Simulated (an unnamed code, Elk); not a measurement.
Au (Fm-3m): two all-electron programs compared

```
Au
1.0
     0.00000    2.03500    2.03500
     2.03500    0.00000    2.03500
     2.03500    2.03500    0.00000
Au
1
Direct
  0.00000 0.00000 0.00000
```

Cell and positions are as listed in the database, not relaxed. Both programs use PBEsol, scalar-relativistic bands, a 12×12×12 mesh for the density and a 20×20×20 mesh for the levels. Elk 11.2.3 with local patches: APW+lo, RKmax 7.5, extra and conduction local orbitals on the fine mesh. The unnamed code: LAPW with a basis error target of 1 meV/atom.

Question: How do the interband spectra along x compare, as means of ε₂ over windows of 3 eV (independent particles; Gaussian lines of σ = 0.15 eV in the unnamed code, Lorentzian lines of half width 0.11 eV in Elk)?

Answer: 

| window (eV) | Elk | unnamed code | unnamed code/Elk |
| --- | --- | --- | --- |
| 3 to 6 | 5.45 | 5.54 | 1.02 |
| 6 to 9 | 4.92 | 4.99 | 1.02 |
| 9 to 12 | 2.84 | 2.80 | 0.99 |
| 12 to 15 | 2.54 | 2.55 | 1.00 |
| 15 to 18 | 1.97 | 1.95 | 0.99 |
| 18 to 21 | 2.94 | 3.02 | 1.03 |
| 21 to 24 | 1.65 | 1.63 | 0.99 |
| 24 to 27 | 1.15 | 1.14 | 0.99 |

Lorentzian tails move some weight between windows, most of all next to a gap or a strong peak.

Question: And the Drude plasma energy along x?

Answer: Elk's sum at the mesh points (smearing 0.11 eV) gives 8.82 eV, the unnamed code's at the mesh points (smearing 0.027 eV) 8.59 eV, and a sum over the unnamed code's slopes with each state quadratic over its cell 9.07 eV. Sums at mesh points hang on mesh and smearing, so their spread is mostly sampling and not basis.

Known limits: no spin-orbit coupling on heavy atoms; filled d bands lie too high at this level, so their transitions start too early; an audit marked the listed cell as up to 0.3 per cent off later refinements; these sums move with the mesh, by several per cent and more for small sheets.

Wall times: PBEsol band structure in the unnamed code, 57 s on one thread of Intel Xeon 6975P-C (Granite Rapids). The hosts were shared, so the times are rough. The unnamed code was a development build.
